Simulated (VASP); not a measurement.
# Si3N4 (P31c) in VASP: notebook

One crystal, Si3N4, is run at these levels: PBE; tasks: single point, relaxation of the atoms.

Everything below comes from runs of VASP 6.6.1. Logs are shortened: lines on timing, memory, paths and dates and some standing lists are left out, and cuts for length are marked.

## Step 1: The undisturbed crystal

It takes space group P31c (No. 159, trigonal). The conventional cell has a = 7.766 Å, b = 7.766 Å, c = 5.630 Å, α = 90.00°, β = 90.00°, γ = 120.00°. Around Si (site symmetry 1) lie 4 N at 1.69 to 1.76 Å. Si (site symmetry 1) is surrounded by 4 N at 1.68 to 1.79 Å. N (site symmetry 3) is surrounded by 3 Si at 1.75 Å. N (site symmetry 3) is surrounded by 3 Si at 1.75 Å. N (site symmetry 1) is surrounded by 3 Si at 1.69 to 1.76 Å. N (site symmetry 1) is surrounded by 3 Si at 1.68 to 1.79 Å.

Measurements of this composition are mostly on another form, of space group No. 176.

## Step 2: Single point, PBE (ions relaxed at fixed cell)

File INCAR:

```
PREC = Accurate
ENCUT = 520
EDIFF = 1E-6
ISMEAR = -1
SIGMA = 0.02
LREAL = Auto
LASPH = T
NELM = 100
ALGO = Normal
ISIF = 2
LWAVE = F
LCHARG = T
GGA = PE
LELF = T
LVHAR = T
NBANDS = 84
```

File KPOINTS:

```
regular mesh
0
Gamma
  4 4 5
```

File POSCAR:

```
Si3N4
1.0
    7.7660000000      0.0000000000      0.0000000000
   -3.8830000000      6.7255532858      0.0000000000
    0.0000000000      0.0000000000      5.6297000000
Si N
12 16
Direct
    0.0823510923      0.5118451612      0.6788737547
    0.4881548388      0.5705059311      0.6788737547
    0.4294940689      0.9176489077      0.6788737547
    0.5118451612      0.0823510923      0.1788737547
    0.5705059311      0.4881548388      0.1788737547
    0.9176489077      0.4294940689      0.1788737547
    0.2536058694      0.1677385071      0.4718669211
    0.8322614929      0.0858673623      0.4718669211
    0.9141326377      0.7463941306      0.4718669211
    0.1677385071      0.2536058694      0.9718669211
    0.0858673623      0.8322614929      0.9718669211
    0.7463941306      0.9141326377      0.9718669211
    0.0000000000      0.0000000000      0.4730828359
    0.0000000000      0.0000000000     -0.0269171641
    0.3333333333      0.6666666667      0.6208262371
    0.6666666667      0.3333333333      0.1208262371
    0.6559196092      0.6100607857      0.4519073569
    0.3899392143      0.0458588236      0.4519073569
    0.9541411764      0.3440803908      0.4519073569
    0.6100607857      0.6559196092      0.9519073569
    0.0458588236      0.3899392143      0.9519073569
    0.3440803908      0.9541411764      0.9519073569
    0.3161504147      0.3186687049      0.7187822762
    0.6813312951      0.9974817098      0.7187822762
    0.0025182902      0.6838495853      0.7187822762
    0.3186687049      0.3161504147      0.2187822762
    0.9974817098      0.6813312951      0.2187822762
    0.6838495853      0.0025182902      0.2187822762
```

Potentials or basis: VASP PAW PBE potentials, release 64 (Si, N).

Command:

```console
$ cat potpaw_PBE.64/Si/POTCAR potpaw_PBE.64/N/POTCAR > POTCAR
$ mpirun -np 1 vasp_std > vasp.out
```

OUTCAR:

```text
PREC = Accurate
   ENCUT = 520
   EDIFF = 1E-6
   ISMEAR = -1
   LREAL = Auto
   LASPH = T
   NELM = 100
   ISIF = 2
   GGA = PE

 ion  position               nearest neighbor table
   1  0.082  0.512  0.679-  15 1.73  19 1.74  25 1.75  21 1.75  10 2.92   2 2.95   3 2.95   9 2.96
                            11 2.97   6 3.02   6 3.02   8 3.11
   2  0.488  0.571  0.679-  15 1.73  17 1.74  23 1.75  20 1.75  12 2.92   1 2.95   3 2.95   7 2.96
                            10 2.97   5 3.02   5 3.02   9 3.11
   3  0.429  0.918  0.679-  15 1.73  18 1.74  24 1.75  22 1.75  11 2.92   2 2.95   1 2.95   8 2.96
                            12 2.97   4 3.02   4 3.02   7 3.11
   4  0.512  0.082  0.179-  16 1.73  22 1.74  28 1.75  18 1.75   7 2.92   6 2.95   5 2.95  12 2.96
                             8 2.97   3 3.02   3 3.02  11 3.11
   5  0.571  0.488  0.179-  16 1.73  20 1.74  26 1.75  17 1.75   9 2.92   6 2.95   4 2.95  10 2.96
                             7 2.97   2 3.02   2 3.02  12 3.11
   6  0.918  0.429  0.179-  16 1.73  21 1.74  27 1.75  19 1.75   8 2.92   5 2.95   4 2.95  11 2.96
                             9 2.97   1 3.02   1 3.02  10 3.11
   7  0.254  0.168  0.472-  23 1.72  13 1.74  26 1.74  18 1.74   4 2.92   2 2.96   5 2.97   8 3.01
                             9 3.01  10 3.04  10 3.04   3 3.11
   8  0.832  0.086  0.472-  24 1.72  13 1.74  28 1.74  19 1.74   6 2.92   3 2.96   4 2.97   7 3.01
                             9 3.01  12 3.04  12 3.04   1 3.11
   9  0.914  0.746  0.472-  25 1.72  13 1.74  27 1.74  17 1.74   5 2.92   1 2.96   6 2.97   8 3.01
[... 9 lines left out ...]
  15  0.333  0.667  0.621-   3 1.73   1 1.73   2 1.73
  16  0.667  0.333  0.121-   6 1.73   4 1.73   5 1.73
  17  0.656  0.610  0.452-   2 1.74   9 1.74   5 1.75
  18  0.390  0.046  0.452-   3 1.74   7 1.74   4 1.75
[... 8 lines left out ...]
  27  0.997  0.681  0.219-  11 1.72   9 1.74   6 1.75
  28  0.684  0.003  0.219-  12 1.72   8 1.74   4 1.75

  LATTYP: Found a hexagonal cell.
 ALAT       =     7.7660000000
 C/A-ratio  =     0.7249163018

  Lattice vectors:

 A1 = (   7.7660000000,   0.0000000000,   0.0000000000)
 A2 = (  -3.8830000000,   6.7255532858,   0.0000000000)
 A3 = (   0.0000000000,   0.0000000000,   5.6297000000)

Analysis of symmetry for initial positions (statically):
=====================================================================
 Subroutine PRICEL returns:
 Original cell was already a primitive cell.

 Routine SETGRP: Setting up the symmetry group for a
 hexagonal supercell.

 Subroutine GETGRP returns: Found  6 space group operations
 (whereof  3 operations were pure point group operations)
 out of a pool of 24 trial point group operations.

The static configuration has the point symmetry C_3 .
[... 165 lines left out ...]
   TEBEG  =    0.0;   TEEND  =   0.0 temperature during run
   PSTRESS=    0.0 pullay stress
   NELECT =     128.0000    total number of electrons
   NUPDOWN=      -1.0000    fix difference up-down
   EMIN   =  10.00;   EMAX   =-10.00  energy-range for DOS
   EFERMI =   0.00;   METHOD = LEGACY
   ISMEAR =    -1;   SIGMA  =   0.02  broadening in eV -4-tet -1-fermi 0-gaus
   EFERMI_NEDOS =   21; number of points for ismear=-14 and -15
   IALGO  =     38    algorithm
   IMIX   =      4    mixing-type and parameters
     AMIX     =   0.40;   BMIX     =  1.00
     AMIX_MAG =   1.60;   BMIX_MAG =  1.00
  volume/ion in A,a.u.               =      10.50        70.87
  Fermi-wavevector in a.u.,A,eV,Ry     =   1.240722  2.344625 20.944699  1.539392
  Thomas-Fermi vector in A             =   2.375151
   LORBIT       =      0    0 simple, 1 ext, 2 COOP (PROOUT), +10 PAW based schemes
   GGA     = PE    functional components
   LHFCALC =     F    Hartree Fock is set to
   AEXX    =    0.0000 exact exchange contribution
   IVDW    =     0    specifies the selected vdW correction
   LEPSILON=     F    determine dielectric tensor
   LRPA    =     F    only Hartree local field effects (RPA)
 non-spin polarized calculation
  energy-cutoff  :      520.00
  volume of cell :      294.04
 maximum number of plane-waves:      7947
 NGX is ok and might be reduce to    60
   NGX = 29   NGY = 29   NGZ = 21

 number of electron     127.9999995 magnetization

 Free energy of the ion-electron system (eV)
  ---------------------------------------------------
  ext. energy  EPLUGINS =         0.00000000
  ---------------------------------------------------
  free energy    TOTEN  =      -229.03071710 eV

  energy without entropy =     -229.03071710  energy(sigma->0) =     -229.03071710

 E-fermi :   6.8966     XC(G=0): -10.7580

 val. band max:        6.4407382168   @ k =   0.5000   0.0000   0.0000
 cond. band min:      11.1265072305   @ k =   0.0000   0.0000   0.0000
 fundamental gap:      4.6857690136
 Fermi energy:         6.8965557014

 k-point     1 :       0.0000    0.0000    0.0000
  band No.  band energies     occupation
      1     -11.6140      2.00000
      2     -10.0497      2.00000
      3     -10.0497      2.00000
      4      -9.5857      2.00000
      5      -9.5857      2.00000
      6      -9.5231      2.00000
[... 1095 lines left out ...]
     75      13.2810      0.00000
     76      13.5941      0.00000
 [bands above 76 left out]

------------------------ aborting loop because EDIFF is reached ----------------------------------------

  FORCE on cell =-STRESS in cart. coord.  units (eV):
  Direction    XX          YY          ZZ          XY          YZ          ZX
  --------------------------------------------------------------------------------------
  -------------------------------------------------------------------------------------
  Total        6.7563213      6.7563213      6.8470374      0.0000000     -0.0000000      0.0000000
  in kB       36.8137635     36.8137635     37.3080565      0.0000000     -0.0000000      0.0000000
  external PRESSURE =      36.9785279 kB  Pullay stress =       0.0000000 kB

 VOLUME and BASIS-vectors are now :
 -----------------------------------------------------------------------------
  energy-cutoff  :      520.00
  volume of cell :      294.04
      direct lattice vectors                 reciprocal lattice vectors
     7.766000000  0.000000000  0.000000000     0.128766418  0.074343326  0.000000000
    -3.883000000  6.725553286  0.000000000     0.000000000  0.148686652  0.000000000
     0.000000000  0.000000000  5.629700000     0.000000000  0.000000000  0.177629359

 POSITION                                       TOTAL-FORCE (eV/Angst)
 -----------------------------------------------------------------------------------
     -1.34796      3.44244      3.82186        -0.014886     -0.011100      0.002924
      1.57574      3.83697      3.82186         0.017055     -0.007342      0.002924
     -0.22778      6.17170      3.82186        -0.002170      0.018441      0.002924
      3.65522      0.55386      1.00701        -0.002170     -0.018441      0.002924
      2.53504      3.28311      1.00701        -0.014886      0.011100      0.002924
      5.45874      2.88859      1.00701         0.017055      0.007342      0.002924
[... 20 lines left out ...]
      5.10083      4.58233      1.23168        -0.023657     -0.003301      0.005421
      5.30100      0.01694      1.23168         0.008970      0.022138      0.005421
 -----------------------------------------------------------------------------------
    total drift:                                0.000001      0.000002      0.016622

  FREE ENERGIE OF THE ION-ELECTRON SYSTEM (eV)
  ---------------------------------------------------
  free  energy   TOTEN  =      -229.0307171046 eV

  energy  without entropy=     -229.0307171046  energy(sigma->0) =     -229.03071710
```

OSZICAR:

```text
N       E                     dE             d eps       ncg     rms          rms(c)
DAV:   1     0.603524436408E+03    0.60352E+03   -0.63231E+04  2352   0.141E+03
DAV:   2    -0.210377342649E+03   -0.81390E+03   -0.78184E+03  2984   0.297E+02
DAV:   3    -0.260910431178E+03   -0.50533E+02   -0.50218E+02  2888   0.784E+01
DAV:   4    -0.261897413027E+03   -0.98698E+00   -0.98371E+00  2984   0.113E+01
DAV:   5    -0.261920557447E+03   -0.23144E-01   -0.23115E-01  2832   0.172E+00    0.414E+01
DAV:   6    -0.229239839310E+03    0.32681E+02   -0.12650E+02  2776   0.328E+01    0.183E+01
DAV:   7    -0.229109867763E+03    0.12997E+00   -0.60842E+00  3032   0.751E+00    0.885E+00
DAV:   8    -0.229024881140E+03    0.84987E-01   -0.37030E-01  2800   0.219E+00    0.286E+00
DAV:   9    -0.229026158175E+03   -0.12770E-02   -0.76666E-02  2888   0.107E+00    0.456E-01
DAV:  10    -0.229029331320E+03   -0.31731E-02   -0.78336E-03  2840   0.291E-01    0.258E-01
DAV:  11    -0.229030545206E+03   -0.12139E-02   -0.17141E-03  2816   0.176E-01    0.648E-02
DAV:  12    -0.229030687099E+03   -0.14189E-03   -0.25291E-04  2832   0.625E-02    0.189E-02
DAV:  13    -0.229030705303E+03   -0.18204E-04   -0.32602E-05  2816   0.244E-02    0.956E-03
DAV:  14    -0.229030714471E+03   -0.91686E-05   -0.13374E-05  2776   0.133E-02    0.554E-03
DAV:  15    -0.229030716781E+03   -0.23094E-05   -0.30601E-06  2272   0.710E-03    0.275E-03
DAV:  16    -0.229030717105E+03   -0.32390E-06   -0.80950E-07  1896   0.353E-03
   1 F= -.22903072E+03 E0= -.22903072E+03  d E =-.141297E-10
```

stdout:

```text
POSCAR found type information on POSCAR SiN
 POSCAR found :  2 types and      28 ions
 scaLAPACK will be used
 LDA part: xc-table for (Slater+PW92), standard interpolation
 POSCAR, INCAR and KPOINTS ok, starting setup
 FFT: planning ... GRIDC
 FFT: planning ... GRID_SOFT
 FFT: planning ... GRID
 WAVECAR not read
 entering main loop
```

It took 8.4 min on 1 thread of Intel Xeon 6975P-C (Granite Rapids), shared host; peak memory 0.48 GiB.

What came out:

| Property | Result |
| --- | --- |
| Free energy | -229.0307 eV |
| Pressure | 3.7 GPa |
| Largest force | 0.024 eV/Å |
| Band gap on the k mesh | 4.69 eV, indirect (least direct gap 4.74 eV) |

Forces in eV/Å, atoms in the order of the input:
```
Si  -0.015 -0.011  0.003
Si   0.017 -0.007  0.003
Si  -0.002  0.018  0.003
Si  -0.002 -0.018  0.003
Si  -0.015  0.011  0.003
Si   0.017  0.007  0.003
Si  -0.011 -0.009  0.008
Si   0.013 -0.005  0.008
Si  -0.003  0.014  0.008
Si  -0.003 -0.014  0.008
Si  -0.011  0.009  0.008
Si   0.013  0.005  0.008
N    0.000  0.000 -0.008
N    0.000  0.000 -0.008
N    0.000  0.000  0.001
N    0.000  0.000  0.001
N   -0.015  0.002 -0.014
N    0.005 -0.014 -0.014
N    0.009  0.012 -0.014
N    0.009 -0.012 -0.014
N   -0.015 -0.002 -0.014
N    0.005  0.014 -0.014
N   -0.024  0.003  0.005
N    0.009 -0.022  0.005
N    0.015  0.019  0.005
N    0.015 -0.019  0.005
N   -0.024 -0.003  0.005
N    0.009  0.022  0.005
```

Caveat: an odd mesh through Γ misses points on the zone boundary, where band edges often lie.

## Step 3: Relaxation of the atoms, PBE (ions relaxed at fixed cell)

File INCAR:

```
SYSTEM = Si3N4
  PREC = Accurate
  ENCUT = 520
  EDIFF = 1E-6
  ISMEAR = -1
  SIGMA = 0.02
  LREAL = Auto
  LASPH = .TRUE.
  NELM = 100
  ALGO = Fast
  ISIF = 2
  LWAVE = .FALSE.
  LCHARG = .FALSE.
  GGA = PE
  IBRION = 2
  NSW = 80
  EDIFFG = -0.02
```

File KPOINTS:

```
regular mesh
0
G
  4 4 5
  0 0 0
```

File POSCAR:

```
Si3N4
1.0
    7.7660000000      0.0000000000      0.0000000000
   -3.8830000000      6.7255532858      0.0000000000
    0.0000000000      0.0000000000      5.6297000000
Si N
12 16
Direct
    0.0781000000      0.5071000000      0.6764000000
    0.4929000000      0.5710000000      0.6764000000
    0.4290000000      0.9219000000      0.6764000000
    0.5071000000      0.0781000000      0.1764000000
    0.5710000000      0.4929000000      0.1764000000
    0.9219000000      0.4290000000      0.1764000000
    0.2530000000      0.1679000000      0.4600000000
    0.8321000000      0.0851000000      0.4600000000
    0.9149000000      0.7470000000      0.4600000000
    0.1679000000      0.2530000000      0.9600000000
    0.0851000000      0.8321000000      0.9600000000
    0.7470000000      0.9149000000      0.9600000000
    0.0000000000      0.0000000000      0.5000000000
    0.0000000000      0.0000000000      0.0000000000
    0.3333333333      0.6666666667      0.6300000000
    0.6666666667      0.3333333333      0.1300000000
    0.6530000000      0.6115000000      0.4525000000
    0.3885000000      0.0415000000      0.4525000000
    0.9585000000      0.3470000000      0.4525000000
    0.6115000000      0.6530000000      0.9525000000
    0.0415000000      0.3885000000      0.9525000000
    0.3470000000      0.9585000000      0.9525000000
    0.3160000000      0.3191000000      0.7205000000
    0.6809000000      0.9969000000      0.7205000000
    0.0031000000      0.6840000000      0.7205000000
    0.3191000000      0.3160000000      0.2205000000
    0.9969000000      0.6809000000      0.2205000000
    0.6840000000      0.0031000000      0.2205000000
```

Potentials or basis: VASP PAW PBE potentials, release 64 (Si, N).

Command:

```console
$ cat potpaw_PBE.64/Si/POTCAR potpaw_PBE.64/N/POTCAR > POTCAR
$ mpirun -np 1 vasp_std > vasp.out
```

Run time: 61 min. Hardware: 1 thread of Intel Xeon Platinum 8259CL at 2.50GHz (Skylake/Cascade Lake), shared host; peak memory 0.52 GiB.

It converged, with:

```
Free energy                  : -229.0307 eV
Energy gained by relaxing    : 34.8 meV/atom
Ionic steps                  : 16
Pressure after relaxing      : 3.7 GPa
Largest force after relaxing : 0.019 eV/Å
Band gap on the k mesh       : 4.69 eV, indirect (least direct gap 4.75 eV)
```

Forces on the atoms (eV/Å):
```
Si   0.003  0.011  0.003
Si  -0.011 -0.003  0.003
Si   0.008 -0.008  0.003
Si   0.008  0.008  0.003
Si   0.003 -0.011  0.003
Si  -0.011  0.003  0.003
Si   0.011 -0.001 -0.001
Si  -0.004  0.010 -0.001
Si  -0.007 -0.009 -0.001
Si  -0.007  0.009 -0.001
Si   0.011  0.001 -0.001
Si  -0.004 -0.010 -0.001
N    0.000  0.000  0.006
N    0.000  0.000  0.006
N    0.000  0.000  0.000
N    0.000  0.000  0.000
N    0.000 -0.008 -0.004
N    0.007  0.004 -0.004
N   -0.007  0.004 -0.004
N   -0.007 -0.004 -0.004
N    0.000  0.008 -0.004
N    0.007 -0.004 -0.004
N   -0.017  0.006  0.000
N    0.003 -0.018  0.000
N    0.014  0.012  0.000
N    0.014 -0.012  0.000
N   -0.017 -0.006  0.000
N    0.003  0.018  0.000
```

Stress tensor (GPa, compression positive):
```
3.65 0.00 0.00
0.00 3.65 0.00
0.00 0.00 3.77
```

Step by step:
```
step  energy change (eV)  largest force (eV/Å)  pressure (GPa)
   1              0.0000                2.2551            4.30
   2              0.9659                3.4446            7.12
   3             -0.8025                0.8649            3.90
   4             -0.8877                0.5960            3.87
   5             -0.8953                0.5235            3.86
   6             -0.9441                0.2865            3.79
   7             -0.9574                0.1807            3.73
   8             -0.9651                0.1105            3.72
   9             -0.9656                0.1384            3.71
  10             -0.9685                0.0910            3.69
  11             -0.9705                0.0931            3.65
  12             -0.9728                0.0485            3.66
  13             -0.9732                0.0438            3.66
  14             -0.9738                0.0235            3.68
  15             -0.9739                0.0257            3.69
  16             -0.9741                0.0185            3.69
```

Final structure:
```yaml
crystal:
  lattice:
    - [7.76600, 0.00000, 0.00000]
    - [-3.88300, 6.72555, 0.00000]
    - [0.00000, 0.00000, 5.62970]
  atoms:
    - { symbol: Si, position: [0.08221, 0.51165, 0.67890] }
    - { symbol: Si, position: [0.48835, 0.57056, 0.67890] }
    - { symbol: Si, position: [0.42944, 0.91779, 0.67890] }
    - { symbol: Si, position: [0.51165, 0.08221, 0.17890] }
    - { symbol: Si, position: [0.57056, 0.48835, 0.17890] }
    - { symbol: Si, position: [0.91779, 0.42944, 0.17890] }
    - { symbol: Si, position: [0.25349, 0.16776, 0.47192] }
    - { symbol: Si, position: [0.83224, 0.08573, 0.47192] }
    - { symbol: Si, position: [0.91427, 0.74651, 0.47192] }
    - { symbol: Si, position: [0.16776, 0.25349, 0.97192] }
    - { symbol: Si, position: [0.08573, 0.83224, 0.97192] }
    - { symbol: Si, position: [0.74651, 0.91427, 0.97192] }
    - { symbol: N, position: [0.00000, 0.00000, 0.47275] }
    - { symbol: N, position: [0.00000, 0.00000, 0.97275] }
    - { symbol: N, position: [0.33333, 0.66667, 0.62141] }
    - { symbol: N, position: [0.66667, 0.33333, 0.12141] }
    - { symbol: N, position: [0.65598, 0.61058, 0.45167] }
    - { symbol: N, position: [0.38942, 0.04539, 0.45167] }
    - { symbol: N, position: [0.95461, 0.34402, 0.45167] }
    - { symbol: N, position: [0.61058, 0.65598, 0.95167] }
    - { symbol: N, position: [0.04539, 0.38942, 0.95167] }
    - { symbol: N, position: [0.34402, 0.95461, 0.95167] }
    - { symbol: N, position: [0.31624, 0.31867, 0.71886] }
    - { symbol: N, position: [0.68133, 0.99757, 0.71886] }
    - { symbol: N, position: [0.00243, 0.68376, 0.71886] }
    - { symbol: N, position: [0.31867, 0.31624, 0.21886] }
    - { symbol: N, position: [0.99757, 0.68133, 0.21886] }
    - { symbol: N, position: [0.68376, 0.00243, 0.21886] }
```

Levels at points of the mesh, in eV from the valence-band top:
```csv
k point,band 60,band 61,band 62,band 63,band 64,band 65,band 66,band 67,band 68,band 69
"(0.00, 0.00, 0.00)",-0.73,-0.73,-0.68,-0.37,-0.06,4.69,4.69,4.98,5.36,5.36
"(0.50, 0.00, 0.00)",-1.00,-0.84,-0.67,-0.55,0.00,5.01,5.22,5.31,5.67,5.80
```

Caveat: an odd mesh through Γ misses points on the zone boundary, where band edges often lie.
